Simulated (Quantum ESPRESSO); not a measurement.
# MnRh: equation of state with LDA

MnRh:

```
CELL_PARAMETERS angstrom
3.04400 0.00000 0.00000
0.00000 3.04400 0.00000
0.00000 0.00000 3.04400
ATOMIC_POSITIONS crystal
Rh 0.50000 0.50000 0.50000
Mn 0.00000 0.00000 0.00000
```

* Program: Quantum ESPRESSO 7.5
* Task: equation of state
* Functional: LDA
* Potentials or basis: GBRV 1.5 LDA
* Cutoff: 612 eV
* Density cutoff: 4898 eV
* k mesh: 9 × 9 × 9
* Occupations: fermi-dirac, width 0.05 eV
* Spin: collinear spin, ferromagnetic start
* Starting moments: [0.6, 4.0] μB
* Form of the LDA correlation: PZ81
* Mixing beta: 0.3
* Most SCF iterations: 120
* SCF threshold: 4e-10 Ry

* Equilibrium volume: 12.90 Å³/atom (rough: see the caveat)
* Bulk modulus: 223 GPa (rough)

Energy against volume, from the lowest point:
| volume (Å³/atom) | energy (meV/atom) |
| --- | --- |
| 13.257 | 0.00 |
| 13.539 | 13.62 |
| 13.821 | 33.67 |
| 14.103 | 59.51 |
| 14.385 | 90.58 |
| 14.667 | 126.18 |
| 14.949 | 165.70 |

All runs of the series together: 110 s on 2 threads of Arm Neoverse V2, with other jobs on the host.

Caveat: the minimum lies near or beyond the end of the volumes run.
